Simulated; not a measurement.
# TaInS2: the cost of one run

Method: DFT PBEsol, scalar-relativistic, plane waves, PAW.

### 1 The starting structure

Symmetry: P-6m2, No. 187, hexagonal system. The conventional cell has a = 3.316 Å, b = 3.316 Å, c = 8.830 Å, α = 90.00°, β = 90.00°, γ = 120.00°. Ta (site symmetry -6m2) has 6 S at 2.47 Å as nearest neighbours. In (site symmetry -6m2) is surrounded by 2 S at 2.86 Å. S (site symmetry 3m) has 3 Ta at 2.47 Å and 1 In at 2.86 Å as nearest neighbours.

As a file:

```
CELL_PARAMETERS angstrom
3.31575 0.00000 0.00000
-1.65788 2.87152 0.00000
0.00000 0.00000 8.83041
ATOMIC_POSITIONS crystal
Ta 0.00000 0.00000 0.50000
In 0.66667 0.33333 0.00000
S 0.66667 0.33333 0.67589
S 0.66667 0.33333 0.32411
```

The structure comes from the Materials Project (structure only).

### 2 Functional and cell changed: r2SCAN

What differs from the listed cell: strain xx, yy, zz, yz, xz, xy = +1.4, +1.4, -4.6, +0.0, +0.0, +0.0 %; atoms moved by 0.10 Å root mean square, at most 0.14 Å.

Input file input.yaml:

```yaml
crystal:
  lattice:
    - [3.3627349271, 0.0, 0.0]
    - [-1.6813674635, 2.9122138731, 0.0]
    - [0.0, 0.0, 8.4257086552]
  atoms:
    - { symbol: Ta, position: [0.0, 0.0, 0.5] }
    - { symbol: In, position: [0.66666667, 0.33333333, 0.0] }
    - { symbol: S, position: [0.66666667, 0.33333333, 0.6919070119] }
    - { symbol: S, position: [0.66666667, 0.33333333, 0.3080929881] }
basis:
  ecutwfc: 500
kpoints:
  mp_grid: { grid: [15, 15, 6] }
hamiltonian:
  xc: r2scan
scf:
  occupations: { method: gaussian, width: 0.1 }
output:
  forces: true
  stress: true
  eigenvalues: true
  populations: true
```

Q: Estimate wall time and peak memory on 1 thread of an x86-64 CPU, shared host.

About 34 s, with a peak of 0.73 GiB.
